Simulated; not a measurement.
# Gradients around a point defect in SrO with an Sr vacancy

Defect: an Sr vacancy, cell charge -2, 53 atoms; a supercell of SrO (rock salt type, Fm-3m) built from a COD entry (the entry's cell lengths or inner coordinates differ somewhat from later room-temperature determinations), with all atoms left at the host's positions.

Space group Fm-3m (No. 225); a = 15.3978 Å.

| site | Wyckoff | site symmetry | x | y | z |
| --- | --- | --- | --- | --- | --- |
| Sr1 | 48i | m.m2 | 0.6667 | 0.1667 | 0.0000 |
| Sr4 | 32f | .3m | 0.8333 | 0.1667 | 0.1667 |
| Sr14 | 24e | 4m.m | 0.0000 | 0.5000 | 0.3333 |
| O27 | 32f | .3m | 0.3333 | 0.8333 | 0.8333 |
| O28 | 24e | 4m.m | 0.5000 | 0.0000 | 0.8333 |
| O32 | 48h | m.m2 | 0.8333 | 0.1667 | 0.0000 |
| O53 | 4a | m-3m | 0.0000 | 0.5000 | 0.5000 |

One atom of each set is listed; the run and its k-mesh use a cell of 53 atoms with edges of 10.89, 10.89, 10.89 Å.

The vacancy sits at fractional position (0.5000, 0.0000, 0.0000).

Method: Kohn–Sham DFT, PBE, plane waves and PAW, scalar-relativistic, 420 eV cutoff, Γ-centred 2×2×2 k-points, Fermi–Dirac smearing 0.01 eV, cell charge -2.

C_Q = eQV_zz/h, which is 24.18 MHz for Q = 1 b and V_zz = 10²¹ V/m²; η = (V_xx − V_yy)/V_zz.

Moments used: Q(17O) = -25.58 mb; Q(87Sr) = 305.0 mb.

Q: List the sites by distance from the defect with their parameters.

A: The run is not spin-polarised.

| site | atoms alike | distance (Å) | V_zz (10²¹ V/m²) | η | C_Q (MHz) |
| --- | --- | --- | --- | --- | --- |
| O28 | 6 | 2.57 | -0.98 | 0.00 | 0.605 |
| Sr1 | 12 | 3.63 | 1.76 | 0.37 | 13.0 |
| O27 | 8 | 4.44 | -0.37 | 0.00 | 0.227 |
| Sr14 | 6 | 5.13 | -1.99 | 0.00 | -14.7 |
| O32 | 12 | 5.74 | -0.44 | 0.60 | 0.273 |
| Sr4 | 8 | 6.29 | -0.059 | 0.00 | -0.432 |
| O53 | 1 | 7.70 | 0.00 | – | 0 |

In the pure host every site is cubic and has no gradient, so all of these come from the defect and its images.

The defect repeats with the cell of 53 atoms, so it feels its images. O32, Sr4 and O53 lie about as near to a second image as to the first, so V_zz and η there (zeros too) aren't those beside a lone defect. A uniform background compensates the cell's charge. Without spin–orbit coupling (the program notes it for Sr) the gradients can shift by some per cent, and by up to a factor of two, as the program warns. The neighbours have not yet relaxed around the defect (largest force 1.7 eV/Å), and relaxing can change the values around it severalfold.

The run took 69 s of wall time (69 s of CPU time) and 1.7 GiB at its peak, on 1 thread of Intel Xeon Platinum 8488C (Sapphire Rapids) (x86_64; 16 cores open to the job, memory cap 3.0 GiB, no GPU), a shared host with a load of 0.1 a core.
